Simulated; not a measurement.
A plane-wave DFT run (scalar-relativistic PAW potentials unless the input names others): input and command.

```yaml
crystal:
  lattice:
    - [2.0274468726, -5.6726309816, 0.0]
    - [2.0274468726, 5.6726309816, 0.0]
    - [0.0, 0.0, 4.0613786036]
  atoms:
    - { symbol: Sn, position: [0.8768307905, 0.1231692095, 0.25] }
    - { symbol: Sn, position: [0.1231692095, 0.8768307905, 0.75] }
    - { symbol: S, position: [0.6478331948, 0.3521668052, 0.25] }
    - { symbol: S, position: [0.3521668052, 0.6478331948, 0.75] }
basis:
  ecutwfc: 420
kpoints:
  mp_grid: { grid: [10, 10, 10] }
hamiltonian:
  xc: pbesol
scf:
  occupations: { method: gaussian, width: 0.02 }
  max_iter: 50
output:
  forces: true
  eigenvalues: true
  stress: true
total_charge: -6
```

```bash
dft run input.yaml --threads 1 --pin off --max-ram 2560MiB --backend cpu --events-out ev --progress --plain --runs-dir out
```

Abridged log:
```
Basis set: ecut = 420 eV, 1829 PW (Γ), exchange–correlation on 90×90×60 points (8 copies of the dense FFT grid, shifted against one another)
Bands: 28, of which v1, the nominal top of the filled ones, is band 23 counted from 1 (22 counted from 0)
Symmetry: 8 space group operations
k-points: 186 of 1000
SCF iter   1: F=—  HF=-13655.145698 eV  |F-HF|=—  |Δ(HF+E_count)|=         —  Δρ=3.58e-1  dr2=1.26e2  ethr=1.77e-3  ⟨swp⟩=8.8  Hψ=29622  notcnv=0
SCF iter   2: F=—  HF=-13614.441535 eV  |F-HF|=—  |Δ(HF+E_count)|=    4.07e1  Δρ=9.63e-2  dr2=1.50e1  ethr=1.77e-3  ⟨swp⟩=4.1  Hψ=21757  notcnv=0  defer=167
SCF iter   3: F=—  HF=-13608.925172 eV  |F-HF|=—  |Δ(HF+E_count)|=    5.52e0  Δρ=4.34e-2  dr2=3.56e0  ethr=1.77e-3  ⟨swp⟩=4.0  Hψ=12465  notcnv=0  defer=165
SCF iter   4: F=—  HF=-13607.243772 eV  |F-HF|=—  |Δ(HF+E_count)|=    1.68e0  Δρ=6.04e-3  dr2=3.45e-2  ethr=1.77e-3  ⟨swp⟩=4.4  Hψ=12760  notcnv=0  defer=165
SCF iter   5: F=—  HF=-13607.237108 eV  |F-HF|=—  |Δ(HF+E_count)|=   6.66e-3  Δρ=1.10e-3  dr2=1.88e-3  ethr=7.49e-5  ⟨swp⟩=2.9  Hψ=8941  notcnv=0  defer=164
SCF iter   6: F=—  HF=-13607.236911 eV  |F-HF|=—  |Δ(HF+E_count)|=   1.96e-4  Δρ=2.99e-4  dr2=1.68e-4  ethr=4.10e-6  ⟨swp⟩=2.1  Hψ=6570  notcnv=0  defer=163
SCF iter   7: F=—  HF=-13607.236885 eV  |F-HF|=—  |Δ(HF+E_count)|=   2.60e-5  Δρ=6.73e-5  dr2=6.04e-6  ethr=3.66e-7  ⟨swp⟩=2.1  Hψ=6785  notcnv=0  defer=163
SCF iter   8: F=—  HF=-13607.236869 eV  |F-HF|=—  |Δ(HF+E_count)|=   1.58e-5  Δρ=2.30e-5  dr2=6.35e-7  ethr=1.31e-8  ⟨swp⟩=2.0  Hψ=9366  notcnv=0  defer=162
SCF iter   9: F=-13607.236869 eV  HF=-13607.236869 eV  |F-HF|=1.95e-8  |Δ(HF+E_count)|=   2.26e-7  Δρ=6.53e-6  dr2=3.88e-8  ethr=2.17e-10  ⟨swp⟩=11.0  Hψ=30490  notcnv=0
SCF 1 converged in 9 iterations: F = -13607.236869 eV  dr2 = 3.88e-8
SCF converged after 9 iterations
Free energy (F): -13607.236869 eV
Harris-Foulkes:  -13607.236869 eV  (|F-HF|=1.95e-8)
Internal energy: -13607.236207 eV  (E = F + TS)
E sigma→0 (E₀):  -13607.236538 eV
Entropy (-TS):   -0.000662 eV (-0.165 meV/atom)
Fermi energy:    11.514245 eV
--- Forces (eV/Å), atoms counted from 1 ---
  atom   1  Sn     0.00000000    -2.25054405     0.00000000
  atom   2  Sn     0.00000000     2.25054405     0.00000000
  atom   3  S      0.00000000     0.79583919     0.00000000
  atom   4  S      0.00000000    -0.79583919     0.00000000
--- Stress (GPa, compression-positive) ---
        7.655570       0.000000       0.000000
        0.000000       6.311103       0.000000
        0.000000       0.000000       7.646038
  P = ⅓ Tr σ = 7.2042 GPa (72.042 kbar)
```

Problem. What is wrong with this input?

Solution. The fault is a net charge on a solid that should be neutral, 6 electrons a cell too many, offset by a uniform background, so that energy and pressure hang on that convention (total_charge: not typed → -6, the first being the value of the sound run). Setting it back cures it. The run converged all the same, with a total energy on another zero, pressure 7.20 GPa (with the neutralising background of the charged cell), largest force 2.251 eV/Å, no gap on the mesh, so convergence alone doesn't show that an input is right. A reference run from the same start on usual settings converged with pressure -0.83 GPa, largest force 0.078 eV/Å, gap on the mesh 0.11 eV.

Time: 24 s on 1 thread of Intel(R) Xeon(R) Platinum 8488C (Sapphire Rapids) (shared host), peak memory 0.68 GiB.